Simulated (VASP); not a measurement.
TaSe2:

```
Ta Se
1.0
     3.50985    0.00000    0.00000
    -1.75492    3.03962    0.00000
     0.00000    0.00000    6.59960
Ta Se
1 2
Direct
  0.00000 0.00000 0.00000
  0.33333 0.66667 0.24661
  0.66667 0.33333 0.75339
```

The cell is a database's computed one.

- Program: VASP 6.6.1
- Task: relaxation of cell and atoms
- Functional: PBE
- Potentials or basis: VASP PAW PBE potentials, release 64 (Ta_sv_GW, Se_GW)
- Cutoff: 680 eV
- k mesh: 9 × 9 × 4
- Occupations: fermi-dirac, width 0.05 eV
- Spin: no spin polarisation

At the start: pressure 1.3 GPa; volume 23.47 Å³/atom.

Where does the relaxation end?

Over 20 steps the energy falls by 3.8 meV/atom and the volume is 24.03 Å³/atom (+2.4 %); space group P-3m1 (No. 164, to 0.05 Å).

Step by step:
```
step  energy change (eV)  largest force (eV/Å)  pressure (GPa)  volume (Å³)
   1              0.0000                0.3162            1.30        70.41
   2              0.0046                0.3734           -2.46        72.37
   3             -0.0075                0.0034           -0.42        71.26
   4             -0.0101                0.0134           -0.14        70.92
   5             -0.0105                0.0232            0.02        70.72
   6             -0.0105                0.0244            0.02        70.71
   7             -0.0106                0.0170            0.13        70.74
   8             -0.0107                0.0019            0.17        70.82
   9             -0.0108                0.0426            0.35        70.98
  10             -0.0108                0.0419            0.35        70.98
  11             -0.0108                0.0425            0.38        71.00
  12             -0.0108                0.0427            0.44        71.04
  13             -0.0109                0.0435            0.33        71.11
  14             -0.0110                0.0438            0.31        71.25
  15             -0.0112                0.0441            0.25        71.54
  16             -0.0113                0.0460            0.17        72.12
  17             -0.0114                0.0259            0.08        72.13
  18             -0.0114                0.0016           -0.05        72.15
  19             -0.0114                0.0010           -0.03        72.13
  20             -0.0115                0.0009           -0.02        72.08
```

Final structure:
```xyz
3
Lattice="3.4938 0.0000 0.0000 -1.7469 3.0258 0.0000 0.0000 0.0000 6.8187" Properties=species:S:1:pos:R:3 pbc="T T T"
Ta    0.0000    0.0000    0.0000
Se    0.0000    2.0172    1.6595
Se    1.7469    1.0086    5.1592
```

Caveat: this functional lacks dispersion, which binds the layers, so the pressure and a relaxed spacing across them are unreliable.

The PBE cell relaxation behind this (3 atoms in its input) needed 16 min of wall time on one MPI rank of Intel Xeon Platinum 8259CL (Skylake/Cascade Lake). Launch command: `mpirun -np 1 vasp_std > vasp.out`. The host was shared with other jobs, which can slow a run.
